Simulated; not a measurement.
## BiSe: energy along a strain

BiSe, Fm-3m, a = 6.160 Å. The structure is a Materials Project entry; whether it is the stable form wasn't checked. The program: PBE, PAW, 420 eV, Γ-centred 18×18×18 mesh on 2 atoms, Gaussian smearing 0.15 eV; no spin polarisation. Cell vectors (Å): 0.000 3.080 3.080; 3.080 0.000 3.080; 3.080 3.080 0.000. The cell is strained by x per cent times the pattern (1 0 0 0 0 0) in the order xx yy zz yz xz xy (engineering shears), with fractional coordinates held. y is the free energy over the start, V0 = 29.220 Å³/atom.

| x (%) | y (meV/atom) |
| --- | --- |
| -4.00 | ? |
| -2.00 | 4.63 |
| 0.00 | 0.00 |
| 1.00 | 0.77 |
| 3.00 | 7.43 |
| 4.00 | 12.92 |

Fit y = c1 x + c2 x² + c3 x³ to the other rows, get the stiffness along the pattern, and predict the missing energy.

Least squares on the rows shown. y = −0.19193 x + 0.99277 x² − 0.034337 x³. The clamped-ion stiffness p·C·p = 2 × 9.928 eV × 160.2 / 29.220 Å³ = 109 GPa, which is C11 in these axes; c1 is there for the stress left in the start, which by itself gives a slope of -0.19 meV/atom per %. At x = -4.00 the fit asked for gives 18.85 meV/atom. The run gave 18.96 meV/atom, so the fit is 0.11 meV/atom too low, a small miss on the scale of the series. The form still works here, 33 % of the fitted range beyond its end.

Spin polarisation was left out, and a magnetic state may lie lower. Spin–orbit coupling is left out, which can shift energies with elements as heavy as these.

Cost: 6 runs of about 1.6 core-minutes in all, on Intel Xeon Platinum 8488C (Sapphire Rapids) (shared hosts).